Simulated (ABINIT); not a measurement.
# Pt (Im-3m) in ABINIT: settings compared, part 2 of 2

ABINIT 10.8.3 (patched build). Earlier steps stand in the parts before.

## 4. Equation of state, r2SCAN

Contents of run.abi:

```
# Datasets: one volume each
ndtset 7
getwfk -1
scalecart1 3*0.9795861087
scalecart2 3*0.9864848297
scalecart3 3*0.9932883884
scalecart4 3*1.0000000000
scalecart5 3*1.0066227096
scalecart6 3*1.0131594038
scalecart7 3*1.0196128224

# Pseudopotentials
pp_dirpath "./"
pseudos "Pt.GGA_PBE-JTH.xml"

# Structure
acell 2.7439495304 2.7439495304 2.7439495304 Angstrom
rprim
    -0.5773502692     0.5773502692     0.5773502692
     0.5773502692    -0.5773502692     0.5773502692
     0.5773502692     0.5773502692    -0.5773502692
ntypat 1
znucl 78
natom 1
typat 1
xred
     0.0000000000     0.0000000000     0.0000000000

# Plane-wave basis
ecut 19.0
pawecutdg 38.0

# k points
kptopt 1
ngkpt 12 12 12
nshiftk 1
shiftk 0.0 0.0 0.0

# Exchange and correlation
ixc -497498
usekden 1
pawxcdev 0

# Bands and occupations
nband 9
occopt 3
tsmear 0.05 eV

# SCF cycle
nstep 100
tolvrs 1.0e-7

# Output
iomode 3
prtwf 1
prtden 0
prteig 0
prtebands 0
enunit 2
```

Potentials or basis: JTH PAW PBE v2.0.

Run with:

```sh
$ abinit run.abi > log 2>&1
```

run.abo:

```text
.Version 10.8.3 of ABINIT
 DATASET    1 : space group Im -3 m (#229); Bravais cI (body-center cubic)
================================================================================
 Values of the parameters that define the memory need for DATASET  1.
     intxc =       0    ionmov =       0      iscf =      17    lmnmax =      18
     lnmax =       6     mgfft =      20  mpssoang =       3    mqgrid =    3001
     natom =       1  nloc_mem =       2    nspden =       1   nspinor =       1
    nsppol =       1      nsym =      48    n1xccc =       1    ntypat =       1
    occopt =       3   xclevel =       2
       mpw =         420          nfft =        8000          nkpt =          72
 PAW method is used; the additional fine FFT grid is defined by:
   mgfftf=        30    nfftf =     27000
================================================================================
================================================================================
[... 71 lines left out ...]
 DATASET    7 : space group Im -3 m (#229); Bravais cI (body-center cubic)
================================================================================
 Values of the parameters that define the memory need for DATASET  7.
     intxc =       0    ionmov =       0      iscf =      17    lmnmax =      18
     lnmax =       6     mgfft =      24  mpssoang =       3    mqgrid =    3001
     natom =       1  nloc_mem =       2    nspden =       1   nspinor =       1
    nsppol =       1      nsym =      48    n1xccc =       1    ntypat =       1
    occopt =       3   xclevel =       2
       mpw =         468          nfft =       13824          nkpt =          72
 PAW method is used; the additional fine FFT grid is defined by:
[... 1466 lines left out ...]

 -outvars: echo values of variables after computation  --------
            acell      5.1853131158E+00  5.1853131158E+00  5.1853131158E+00 Bohr
           etotal1     2.1469346614E+01
           etotal2     2.1468728326E+01
           etotal3     2.1468551134E+01
           etotal4     2.1468760690E+01
           etotal5     2.1469308816E+01
           etotal6     2.1470157104E+01
           etotal7     2.1471264364E+01
            fcart1    -0.0000000000E+00 -0.0000000000E+00 -0.0000000000E+00
            fcart2    -0.0000000000E+00 -0.0000000000E+00 -0.0000000000E+00
            fcart3    -0.0000000000E+00 -0.0000000000E+00 -0.0000000000E+00
            fcart4    -0.0000000000E+00 -0.0000000000E+00 -0.0000000000E+00
            fcart5    -0.0000000000E+00 -0.0000000000E+00 -0.0000000000E+00
            fcart6    -0.0000000000E+00 -0.0000000000E+00 -0.0000000000E+00
            fcart7    -0.0000000000E+00 -0.0000000000E+00 -0.0000000000E+00
            rprim1    -5.6556430356E-01  5.6556430356E-01  5.6556430356E-01
                       5.6556430356E-01 -5.6556430356E-01  5.6556430356E-01
                       5.6556430356E-01  5.6556430356E-01 -5.6556430356E-01
[... 17 lines left out ...]
                       5.8867373749E-01  5.8867373749E-01 -5.8867373749E-01
           strten1    -3.8783200286E-04 -3.8783200286E-04 -3.8783200286E-04
                       0.0000000000E+00  0.0000000000E+00  0.0000000000E+00
           strten2    -1.6926416244E-04 -1.6926416244E-04 -1.6926416244E-04
                       0.0000000000E+00  0.0000000000E+00  0.0000000000E+00
           strten3     2.2495178499E-05  2.2495178499E-05  2.2495178499E-05
                       0.0000000000E+00  0.0000000000E+00  0.0000000000E+00
           strten4     1.9029429872E-04  1.9029429872E-04  1.9029429872E-04
                       0.0000000000E+00  0.0000000000E+00  0.0000000000E+00
           strten5     3.3835892502E-04  3.3835892502E-04  3.3835892502E-04
                       0.0000000000E+00  0.0000000000E+00  0.0000000000E+00
           strten6     4.6697758128E-04  4.6697758128E-04  4.6697758128E-04
                       0.0000000000E+00  0.0000000000E+00  0.0000000000E+00
           strten7     5.8059091935E-04  5.8059091935E-04  5.8059091935E-04
                       0.0000000000E+00  0.0000000000E+00  0.0000000000E+00
 Calculation completed.
```

It took 4.1 min on 1 thread of Arm Neoverse V2, shared host; peak memory 0.14 GiB.

Results:

| Property | Result |
| --- | --- |
| Equilibrium volume | 15.57 Å³/atom |
| Bulk modulus | 261 GPa |
| Pressure derivative of the bulk modulus | 5.4 |

Energy against volume, from the lowest point:
```
volume (Å³/atom)  energy (meV/atom)
          14.950              21.65
          15.268               4.82
          15.586               0.00
          15.904               5.70
          16.222              20.62
          16.540              43.70
          16.858              73.83
```

Caveat: pressures at fixed basis lie under the slope of the energies; the PAW data sets were made with another functional, which shifts forces and pressure a little. The run has no spin-orbit coupling, so splittings on Pt are missing.

## 5. Overview

```csv
level,potentials or basis,cutoff (eV),fine-grid cutoff,V0 of scaled cells (Å³/atom),B0 (GPa)
LDA,JTH PAW LDA v2.0,435,870.764 eV,-,-
PBEsol,JTH PAW PBE v2.0,435,870.764 eV,15.28,278
r2SCAN,JTH PAW PBE v2.0,517,1034.03 eV,15.57,261
```

Alike in all rows: task equation of state; no spin polarisation; cell as given; k mesh 12 × 12 × 12; smearing fermi-dirac 0.05 eV.

Caveats: pressures at fixed basis lie under the slope of the energies; the PAW data sets were made with another functional, which shifts forces and pressure a little (some runs); the minimum lies near or beyond the end of the volumes run (some runs).

Absolute energies hang on the potentials; compare differences alone.
